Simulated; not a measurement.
# NbB2 (P6/mmm): a series of runs, part 2 of 2

Earlier steps stand in the parts before.

## (4) Relaxation of cell and atoms, PBE+D4

Contents of input.yaml:

```yaml
crystal:
  lattice:
    - [3.086, 0.0, 0.0]
    - [-1.543, 2.6725543961, 0.0]
    - [0.0, 0.0, 3.306]
  atoms:
    - { symbol: Nb, position: [0.0, 0.0, 0.0] }
    - { symbol: B, position: [0.6666666667, 0.3333333333, 0.5] }
    - { symbol: B, position: [0.3333333333, 0.6666666667, 0.5] }
hamiltonian:
  xc: pbe
  pseudopotentials: { kind: paw }
  dispersion: d4
kpoints:
  mp_grid: { grid: [10, 10, 8] }
scf:
  occupations: { method: fermi_dirac, width: 0.05 }
output:
  forces: true
  stress: true
relax:
  f_tol: 0.01
  max_steps: 40
  cell: { stress_tol: 0.05 }
```

Potentials or basis: built-in PAW.

Run with:

```console
$ dft run input.yaml --threads 2 --pin off --max-ram 5632MiB --backend cpu --events-out ev --progress --plain --runs-dir out
```

The log of the run:

```text
Warning: RAYON_NUM_THREADS=2 ignored (pool sized by the plan → 2); use --threads N
Engine: dft, x86_64-unknown-linux-gnu
Pseudopotentials: kind: paw
Pseudopotential: Nb, paw, valence charge 13, recommended cutoff 420 eV (normal), Nb.paw
Pseudopotential: B, paw, valence charge 3, recommended cutoff 420 eV (normal), B.paw
Functional definition: PBE
  parameter kappa = 0.804
  parameter beta = 0.06672455060314922
  exchange = pbe_x(kappa = kappa, mu = beta*pi^2/3)
  correlation = pbe_c(beta = beta)
Crystal: 3 atoms, lattice volume = 27.266 Å³
Basis set: ecut = 420 eV, 551 PW (Γ), exchange–correlation on 48×48×48 points (8 copies of the dense FFT grid, shifted against one another)
Bands: 14, of which v1, the nominal top of the filled ones, is band 10 counted from 1 (9 counted from 0)
Symmetry: 24 space group operations
Space group: P6/mmm (ITA 191), of the structure as read, at distance tolerance 3.0e-5 Å
k-points: 70 of 800
Non-local potential: Nb, projectors of the file, l = 0: 3, l = 1: 2, l = 2: 2, l = 3: 1
Non-local potential: B, projectors of the file, l = 0: 2, l = 1: 2, l = 2: 1
PAW form: soft (Blöchl's): semilocal exchange-correlation on the pseudo side does not see the compensation charge
PAW one-centre angular grid: Nb, 590 points (default); XC on 64 Gauss nodes
PAW one-centre angular grid: B, 110 points (default); XC on 64 Gauss nodes
Initial density: superposition of atomic densities (neutral atoms: chi_scale 0, normalization atom), corrected by the library's trained network
Initial wavefunctions: pseudopotential atomic-orbital guess
Functional: x = pbe(κ = 0.804, μ = 0.2195149727645171), c = pbe(β = 0.06672455060314922)
SCF iter   1: F=—  HF=-4867.455627 eV  |F-HF|=—  |Δ(HF+E_count)|=         —  Δρ=1.21e-3  dr2=1.01e-4  ethr=1.77e-3  ⟨swp⟩=5.7  Hψ=5269  notcnv=0
preconditioner: auto → none  [metal: Δε(μ)=0.068 eV  Ē_g=9.445 eV  σ=0.050 eV  W_gap=0.31  n_scr=8 (ndim 8)  ℏωp=23.6 eV  f_vac=0.000  D(μ)=1.26/eV (n_scr^D=8)  sad-step TF]
SCF iter   2: F=—  HF=-4867.455515 eV  |F-HF|=—  |Δ(HF+E_count)|=   1.12e-4  Δρ=7.00e-4  dr2=4.51e-5  ethr=5.32e-7  ⟨swp⟩=2.6  Hψ=2178  notcnv=0
SCF iter   3: F=—  HF=-4867.455559 eV  |F-HF|=—  |Δ(HF+E_count)|=   4.42e-5  Δρ=2.54e-4  dr2=1.28e-5  ethr=2.37e-7  ⟨swp⟩=2.0  Hψ=1584  notcnv=0
SCF iter   4: F=—  HF=-4867.455554 eV  |F-HF|=—  |Δ(HF+E_count)|=   4.82e-6  Δρ=9.07e-5  dr2=1.28e-6  ethr=6.75e-8  ⟨swp⟩=2.9  Hψ=1640  notcnv=0
iter 5 did not close the SCF: its close was put off for the readings that it lacked (scf_convergence_deferred on its scf_iter line)
SCF iter   5: F=-4867.455554 eV  HF=-4867.455554 eV  |F-HF|=3.86e-9  |Δ(HF+E_count)|=   4.30e-7  Δρ=8.05e-6  dr2=1.24e-8  ethr=6.76e-9  ⟨swp⟩=2.0  Hψ=1626  notcnv=0
SCF iter   6: F=-4867.455554 eV  HF=-4867.455554 eV  |F-HF|=1.15e-9  |Δ(HF+E_count)|=   1.57e-9  Δρ=2.95e-6  dr2=1.56e-9  ethr=6.53e-11  ⟨swp⟩=2.0  Hψ=3486  notcnv=0
SCF 1 converged in 6 iterations: F = -4867.455554 eV  dr2 = 1.56e-9
relax step   1: F+E_penalty+E_count = -4867.45555395 eV  Δ(F+E_penalty+E_count) = +0.000e0 eV  max|allowed force component| = 2.529e-16 eV/Å  Δτ_max = 0.0000 Å  P = -1.179 GPa  Ω = 27.266 Å³  (6 SCF iters, dr2 threshold 1.00e-7 eV, accepted)
Crystal: 3 atoms, lattice volume = 27.087 Å³
Initial density: handed on by an earlier stage of this run
Initial wavefunctions: those handed on with the density
iter 1 solved again at ethr=3.01e-6 eV; its pass at ethr=3.10e-3 eV (dr2=5.71e-4 eV) is discarded
SCF iter   1: F=—  HF=-4867.457545 eV  |F-HF|=—  |Δ(HF+E_count)|=         —  Δρ=1.16e-3  dr2=5.73e-4  ethr=3.01e-6  ⟨swp⟩=2.0  Hψ=6250  notcnv=0
[... 32 lines left out ...]
SCF iter   4: F=-4867.457452 eV  HF=-4867.457452 eV  |F-HF|=9.09e-12  |Δ(HF+E_count)|=  1.04e-10  Δρ=4.38e-7  dr2=1.99e-11  ethr=2.91e-12  ⟨swp⟩=2.2  Hψ=1498  notcnv=0
iter 5 did not close the SCF: its close was put off for the readings that it lacked (scf_convergence_deferred on its scf_iter line)
SCF iter   5: F=-4867.457452 eV  HF=-4867.457452 eV  |F-HF|=9.09e-13  |Δ(HF+E_count)|=  1.00e-11  Δρ=4.49e-8  dr2=3.18e-13  ethr=1.00e-12  ⟨swp⟩=1.0  Hψ=980  notcnv=0
SCF iter   6: F=-4867.457452 eV  HF=-4867.457452 eV  |F-HF|=9.09e-13  |Δ(HF+E_count)|=    0.00e0  Δρ=5.49e-9  dr2=1.09e-14  ethr=1.00e-12  ⟨swp⟩=1.0  Hψ=2240  notcnv=0
SCF 4 converged in 6 iterations: F = -4867.457452 eV  dr2 = 1.09e-14
relax step   4: F+E_penalty+E_count = -4867.45745168 eV  Δ(F+E_penalty+E_count) = +1.354e-6 eV  max|allowed force component| = 2.776e-16 eV/Å  Δτ_max = 0.0000 Å  P = +0.001 GPa  Ω = 27.143 Å³  energy of the carried Pulay correction = +1.521e-4 eV  (6 SCF iters, dr2 threshold 7.31e-9 eV, accepted)
Initial wavefunctions: pseudopotential atomic-orbital guess (no wavefunctions were taken with the density)
iter 1 solved again at ethr=4.16e-8 eV; its pass at ethr=3.10e-3 eV (dr2=7.91e-6 eV) is discarded
SCF iter   1: F=—  HF=-4867.457308 eV  |F-HF|=—  |Δ(HF+E_count)|=         —  Δρ=2.03e-5  dr2=1.24e-8  ethr=4.16e-8  ⟨swp⟩=3.0  Hψ=7846  notcnv=0
SCF iter   2: F=—  HF=-4867.457310 eV  |F-HF|=—  |Δ(HF+E_count)|=   1.62e-6  Δρ=1.02e-5  dr2=2.85e-9  ethr=6.52e-11  ⟨swp⟩=2.1  Hψ=1589  notcnv=0
SCF iter   3: F=—  HF=-4867.457310 eV  |F-HF|=—  |Δ(HF+E_count)|=   1.55e-8  Δρ=1.00e-6  dr2=6.39e-11  ethr=1.50e-11  ⟨swp⟩=2.0  Hψ=1360  notcnv=0
iter 4 did not close the SCF: its close was put off for the readings that it lacked (scf_convergence_deferred on its scf_iter line)
SCF iter   4: F=-4867.457310 eV  HF=-4867.457310 eV  |F-HF|=0.00e0  |Δ(HF+E_count)|=  1.34e-10  Δρ=9.20e-8  dr2=9.95e-13  ethr=1.00e-12  ⟨swp⟩=2.0  Hψ=1502  notcnv=0
iter 5 did not close the SCF: its close was put off for the readings that it lacked (scf_convergence_deferred on its scf_iter line)
SCF iter   5: F=-4867.457310 eV  HF=-4867.457310 eV  |F-HF|=9.09e-13  |Δ(HF+E_count)|=  9.09e-13  Δρ=1.39e-8  dr2=3.71e-14  ethr=1.00e-12  ⟨swp⟩=1.0  Hψ=980  notcnv=0
iter 6 did not close the SCF: its close was put off for the readings that it lacked (scf_convergence_deferred on its scf_iter line)
SCF iter   6: F=-4867.457310 eV  HF=-4867.457310 eV  |F-HF|=9.09e-13  |Δ(HF+E_count)|=  1.82e-12  Δρ=2.89e-9  dr2=1.06e-15  ethr=1.00e-12  ⟨swp⟩=1.0  Hψ=980  notcnv=0
iter 7 did not close the SCF: its close was put off for the readings that it lacked (scf_convergence_deferred on its scf_iter line)
SCF iter   7: F=-4867.457310 eV  HF=-4867.457310 eV  |F-HF|=1.82e-12  |Δ(HF+E_count)|=  1.82e-12  Δρ=8.33e-10  dr2=1.50e-16  ethr=1.00e-12  ⟨swp⟩=1.0  Hψ=980  notcnv=0
SCF iter   8: F=-4867.457310 eV  HF=-4867.457310 eV  |F-HF|=0.00e0  |Δ(HF+E_count)|=  9.09e-13  Δρ=8.46e-11  dr2=1.27e-18  ethr=1.00e-12  ⟨swp⟩=1.6  Hψ=2305  notcnv=0
SCF 5 converged in 8 iterations: F = -4867.457310 eV  dr2 = 1.27e-18
relax step   5: F+E_penalty+E_count = -4867.45730989 eV  Δ(F+E_penalty+E_count) = +1.418e-4 eV  max|allowed force component| = 2.220e-16 eV/Å  Δτ_max = 0.0000 Å  P = -0.007 GPa  Ω = 27.143 Å³  stress off target by 2.13e-2 GPa  SCF on the basis re-selected at this cell (its energy is not comparable with the rows above)  (8 SCF iters)
basis re-selected at this cell: Δ(F+E_penalty+E_count) = +1.418e-4 eV, ΔP = -0.008 GPa vs the last step (what re-selecting the basis moved, of the pressure what is left beyond the Pulay correction that the steps carried, after the strain that the cell walked since its last selection, with what the two solves' SCF thresholds leave and, on support functions, any second-order correction that the steps lacked; it is no measure of the basis error at this ecutwfc). This SCF's stress stands 2.13e-2 GPa from its target on what of the cell is left free (relax.cell.stress_tol is 5.00e-2 GPa) and its largest allowed force component is 2.22e-16 eV/Å (relax.f_tol is 1.00e-2 eV/Å): within both
SCF converged after 8 iterations
Free energy (F): -4867.457310 eV
Harris-Foulkes:  -4867.457310 eV  (|F-HF|=0.00e0)
Internal energy: -4867.447642 eV  (E = F + TS)
E sigma→0 (E₀):  -4867.452476 eV
Entropy (-TS):   -0.009668 eV (-3.223 meV/atom)
Fermi energy:    18.834406 eV
--- Per-component energies (eV) ---
  E_band       = -12.489208
  E_kinetic    = 499.617008
  E_local      = -695.752222  (includes V_loc(G=0)·N_el)
  E_nonlocal   = 140.634619
  E_hartree    = 224.793820
  E_xc         = -243.346948
  E_vxc        = -294.049381  (∫ρ·V_xc dr)
  E_paw        = -3230.423526  (= ΣΔE_a)
  E_vpaw       = -112.526877  (= ΣTr[D̂ρ^β])
  E_aug_tail   = 0.000004  (compensation charges beyond the density's cutoff)
  E_ewald      = -1561.804669
  E_disp       = -1.165726  (pairwise vdW)
  E_smearing   = -0.009668  (= −TS)
  E_closure    = -0.000000  (closes the sum)
  Σ components = -4867.457310   (vs F -4867.457310, Δ=0.00e0)
--- Forces (eV/Å), atoms counted from 1 ---
  atom   1  Nb     0.00000000    -0.00000000     0.00000000
  atom   2  B     -0.00000000     0.00000000     0.00000000
  atom   3  B      0.00000000    -0.00000000    -0.00000000
  max |Σ_I F_I| component: 5.55e-17 eV/Å
--- Stress (GPa, compression-positive) ---
       -0.000077       0.000000      -0.000000
        0.000000      -0.000077      -0.000000
       -0.000000      -0.000000      -0.021343
  P = ⅓ Tr σ = -0.0072 GPa (-0.072 kbar)
--- Relaxed structure (4 steps of the walk, 4 accepted, 1 SCFs on fresh bases) ---
  F+E_penalty+E_count = -4867.45730989 eV   max|allowed force component| = 2.220e-16 eV/Å   (the final SCF, on the basis selected at the relaxed cell)
  cell:  # Å, volume = 27.1429 Å³
    - [3.090223794509145, 0.0, -8.76929850673356e-50]
    - [-1.5451118972545725, 2.676212309424063, -2.9048217345667303e-19]
    - [-2.820592174643562e-34, -3.5933190615426507e-19, 3.2820556480161103]
  atoms:
    - { symbol: Nb, position: [7.913723283002794e-35, -6.405623514526774e-35, 0.0] }
    - { symbol: B, position: [0.6666666666666666, 0.3333333333333333, 0.5] }
    - { symbol: B, position: [0.3333333333333333, 0.6666666666666666, 0.5] }
```

Run time: 4.1 s. Hardware: 2 threads of Intel Xeon Platinum 8488C (Sapphire Rapids), shared host; peak memory 0.39 GiB.

Results:

| Property | Result |
| --- | --- |
| Free energy | -4867.4573 eV |
| Relaxed volume | 9.05 Å³/atom |
| Relaxed cell | a = 3.090 Å, b = 3.090 Å, c = 3.282 Å, α = 90.00°, β = 90.00°, γ = 120.00° |
| Space group after relaxing (to 0.05 Å) | P6/mmm (No. 191) |
| Energy gained by relaxing | 0.6 meV/atom |
| Ionic steps | 5 |
| Pressure after relaxing | 0.0 GPa |

The path:
```tsv
step	energy change (eV)	largest force (eV/Å)	volume (Å³)
1	0.0000	0.0000	27.27
2	-0.0018	0.0000	27.09
3	-0.0019	0.0000	27.14
4	-0.0019	0.0000	27.14
5	-0.0018	0.0000	27.14
```

Final structure:
```xyz
3
Lattice="3.0902 0.0000 0.0000 -1.5451 2.6762 0.0000 0.0000 0.0000 3.2821" Properties=species:S:1:pos:R:3 pbc="T T T"
Nb    0.0000    0.0000    0.0000
B     1.5451    0.8921    1.6410
B     0.0000    1.7841    1.6410
```

Caveat: the plane-wave basis is chosen anew once the cell has moved, so the energies of steps on either side of that aren't comparable.

## (5) Relaxation of cell and atoms, PBEsol+D3(BJ)

Changes to input.yaml since step 4:

```diff
@@ -10,5 +10,5 @@
 hamiltonian:
-  xc: pbe
+  xc: pbesol
   pseudopotentials: { kind: paw }
-  dispersion: d4
+  dispersion: d3bj
 kpoints:
@@ -20,2 +20,6 @@
   stress: true
+  write_density: true
+  write_potential: true
+  elf: true
+  volumetric_format: npy
 relax:
```

Run with:

```console
$ dft run input.yaml --threads 2 --pin off --max-ram 5632MiB --backend cpu --events-out ev --progress --plain --runs-dir out
```

It took 4.6 s on 2 threads of Intel Xeon Platinum 8488C (Sapphire Rapids), shared host; peak memory 0.41 GiB.

Results (log left out):

```yaml
Free_energy: -4804.4033 eV
Relaxed_volume: 8.88 Å³/atom
Relaxed_cell: a = 3.072 Å, b = 3.072 Å, c = 3.259 Å, α = 90.00°, β = 90.00°, γ = 120.00°
Space_group_after_relaxing_to_0.05_Å: P6/mmm (No. 191)
Energy_gained_by_relaxing: 5.1 meV/atom
Ionic_steps: 7
Pressure_after_relaxing: 0.0 GPa
Band_gap_on_the_k_mesh: none (metal or under the smearing width)
```

Step by step:
```csv
step,energy change (eV),largest force (eV/Å),volume (Å³)
1,0.0000,0.0000,27.27
2,-0.0146,0.0000,26.49
3,-0.0159,0.0000,26.65
4,-0.0160,0.0000,26.64
5,-0.0153,0.0000,26.64
6,-0.0153,0.0000,26.64
7,-0.0153,0.0000,26.64
```

Final structure:
```
CELL_PARAMETERS angstrom
3.07217 0.00000 0.00000
-1.53609 2.66058 0.00000
0.00000 0.00000 3.25865
ATOMIC_POSITIONS crystal
Nb 0.00000 0.00000 0.00000
B 0.66667 0.33333 0.50000
B 0.33333 0.66667 0.50000
```

Levels at points of the mesh, in eV from the Fermi level:
```tsv
k point	band 5	band 6	band 7	band 8	band 9	band 10	band 11	band 12	band 13	band 14
(0.00, 0.00, 0.00)	-14.47	-4.50	-4.50	-4.45	-3.08	1.35	1.35	3.37	3.37	4.34
(0.00, 0.00, -0.50)	-11.95	-8.76	-2.03	-2.03	-1.90	-1.90	-1.21	-1.21	0.85	4.23
(0.00, -0.50, 0.00)	-10.73	-9.83	-5.32	-4.65	-4.32	0.38	1.82	2.68	3.33	6.17
(0.00, -0.50, -0.50)	-11.55	-8.20	-6.47	-6.00	-3.39	2.38	3.10	3.69	5.36	5.51
```

Caveat: the plane-wave basis is chosen anew once the cell has moved, so the energies of steps on either side of that aren't comparable; pairwise dispersion overbinds metals, which lowers pressure and volume; the PAW data sets come from PBE, with cores solved anew for the run's functional, which leaves a small shift of forces and pressure.

## (6) Relaxation of cell and atoms, PBEsol+D4

Changes to input.yaml since step 5:

```diff
@@ -12,3 +12,3 @@
   pseudopotentials: { kind: paw }
-  dispersion: d3bj
+  dispersion: d4
 kpoints:
@@ -20,6 +20,2 @@
   stress: true
-  write_density: true
-  write_potential: true
-  elf: true
-  volumetric_format: npy
 relax:
```

Potentials or basis: built-in PAW.

Run with:

```console
$ dft run input.yaml --threads 2 --pin off --max-ram 5632MiB --backend cpu --events-out ev --progress --plain --runs-dir out
```

It took 4.2 s on 2 threads of Intel Xeon Platinum 8488C (Sapphire Rapids), shared host; peak memory 0.39 GiB.

It converged, with:

```yaml
Free_energy: -4803.8276 eV
Relaxed_volume: 8.97 Å³/atom
Relaxed_cell: a = 3.084 Å, b = 3.084 Å, c = 3.266 Å, α = 90.00°, β = 90.00°, γ = 120.00°
Space_group_after_relaxing_to_0.05_Å: P6/mmm (No. 191)
Energy_gained_by_relaxing: 2.2 meV/atom
Ionic_steps: 5
Pressure_after_relaxing: 0.0 GPa
```

The path:
```
step  energy change (eV)  largest force (eV/Å)  volume (Å³)
   1              0.0000                0.0000        27.27
   2             -0.0064                0.0000        26.79
   3             -0.0070                0.0000        26.91
   4             -0.0070                0.0000        26.91
   5             -0.0067                0.0000        26.91
```

Final structure:
```yaml
crystal:
  lattice:
    - [3.08449, 0.00000, 0.00000]
    - [-1.54225, 2.67125, 0.00000]
    - [0.00000, 0.00000, 3.26574]
  atoms:
    - { symbol: Nb, position: [0.00000, 0.00000, 0.00000] }
    - { symbol: B, position: [0.66667, 0.33333, 0.50000] }
    - { symbol: B, position: [0.33333, 0.66667, 0.50000] }
```

Caveat: the plane-wave basis is chosen anew once the cell has moved, so the energies of steps on either side of that aren't comparable; the PAW data sets come from PBE, with cores solved anew for the run's functional, which leaves a small shift of forces and pressure.

## (7) Summary

| task | level | cell | smearing | gap on the mesh (eV) | pressure (GPa) | relaxed volume (Å³/atom) |
| --- | --- | --- | --- | --- | --- | --- |
| single point | PBE | as given | gaussian 0.028 eV | none | 6.3 | - |
| relaxation of cell and atoms | PBE+D3(BJ) | relaxed | fermi-dirac 0.05 eV | - | 0.0 | 9.03 |
| relaxation of cell and atoms | PBE+D4 | relaxed | fermi-dirac 0.05 eV | - | 0.0 | 9.05 |
| relaxation of cell and atoms | PBEsol+D3(BJ) | relaxed | fermi-dirac 0.05 eV | none | 0.0 | 8.88 |
| relaxation of cell and atoms | PBEsol+D4 | relaxed | fermi-dirac 0.05 eV | - | 0.0 | 8.97 |

Alike in all rows: potentials or basis built-in PAW; no spin polarisation; k mesh 10 × 10 × 8; cutoff (eV) 420.

Caveats: the plane-wave basis is chosen anew once the cell has moved, so the energies of steps on either side of that aren't comparable (some runs); the PAW data sets come from PBE, with cores solved anew for the run's functional, which leaves a small shift of forces and pressure (some runs); pairwise dispersion overbinds metals, which lowers pressure and volume (some runs).

Absolute energies hang on the potentials; compare differences alone.
